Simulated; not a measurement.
## LaNbO₄: what the numbers say

**The experiment.** The Crystallography Open Database holds a cell as deposited of tetragonal LaNbO4 (space group I4_1/a), temperature not stated (1983): a, c = 5.400, 11.666 Å, 14.18 Å³/atom.

The computed numbers are results of PBE, scalar-relativistic (no spin polarisation) in a plane-wave PAW code at 420 eV, Γ-centred 6×6×6 mesh, 0.05 eV Gaussian smearing. The datasets are the program's generated set soft_2.

The chain of runs began from a cell as deposited in COD, expanded in volume.

The relaxed structure (symmetry read at 0.01 Å). The structure is tetragonal, space group I4_1/a (No. 88). Conventional cell: a = 5.432 Å, b = 5.432 Å, c = 11.740 Å, α = 90.00°, β = 90.00°, γ = 90.00°. La (site symmetry -4) is surrounded by 8 O at 2.52 to 2.53 Å. Around Nb (site symmetry -4) lie 4 O at 1.87 to 1.88 Å. O (site symmetry 1) is surrounded by 1 Nb at 1.87 Å. (Neighbours are counted to 15 % beyond the shortest distance.)

**Question.** Should it be a metal or an insulator?

**Answer.** Formal charges La³⁺, Nb⁵⁺, O²⁻ balance and leave closed shells on every ion, so a band insulator is expected, and the gap is 4.15 eV.

**Question.** What kind of gap is it?

**Answer.** It is indirect: 4.15 eV, against 4.23 eV for the smallest direct gap. Within 0.6 eV of the edges the projected states are 95 % O 2p at the top of the valence band and 53 % Nb 4d at the bottom of the conduction band. The lowest excitation takes an electron from O back to Nb, as in ionic insulators.

**Question.** What fixes the bond lengths?

**Answer.** Shannon's ionic radii give a check on the bond lengths: La³⁺ with 8 neighbours 1.16 Å + O²⁻ 1.36 Å = 2.52 Å against a computed mean of 2.52 Å; Nb⁵⁺ with 4 neighbours 0.48 Å + O²⁻ 1.36 Å = 1.84 Å against a computed mean of 1.88 Å. Sums and bonds agree within 3 %, so ion sizes set the bond lengths.

**Question.** How stiff is it, in energy terms?

**Answer.** B0·V0 = 108.2 GPa × 14.43 Å³ = 9.75 eV/atom sets the scale: near the minimum ΔE ≈ ½ B0 V0 x², with x = V/V0 − 1, and a pressure of 1.1 GPa squeezes the volume by about 1 %. At the ends of the curve: x = −5.5 % predicts 14.7 meV/atom and the run gives 16.1; x = +10.0 % predicts 48.8 meV/atom and the run gives 42.0. Compression costs more and expansion less than the parabola says, since the crystal stiffens as it shrinks; B0′ measures that.

All results together:

```
Volume                                                : 14.43 Å³/atom
Band gap                                              : 4.15 eV
Smallest direct gap                                   : 4.23 eV
f electrons (orthogonalised atomic orbitals)          : La 0.27
Formation energy from the elements (0 K, uncorrected) : -3.15 eV/atom
Bulk modulus (Birch–Murnaghan)                        : 108 GPa
Pressure derivative B0′                               : 3.7
```

**Comparison.** The computed cell (5.432, 11.740 Å, 14.43 Å³/atom) differs from the database's by +1.8 % in volume, about +0.6 % in length. PBE usually overestimates volumes by a few per cent.

Kohn–Sham gaps of semilocal functionals lie under measured ones, often by a third or more. Scalar-relativistic only: spin–orbit splittings of the heavy atoms' levels are missing.

Wall time of the runs with 12 atoms in the input, where recorded: PBE fixed-volume relaxation (7 runs), 51 to 76 s each; PBE single point, 69 s. They ran on 4 threads of Arm Neoverse V1. Launch command: `dft run input.yaml --threads 4 --pin off --max-ram 8192MiB --backend cpu --events-out ev --progress --plain --runs-dir out`. The times give a sense of scale, and aren't a controlled comparison. The hosts were shared, so the times are rough. The program was a development build.
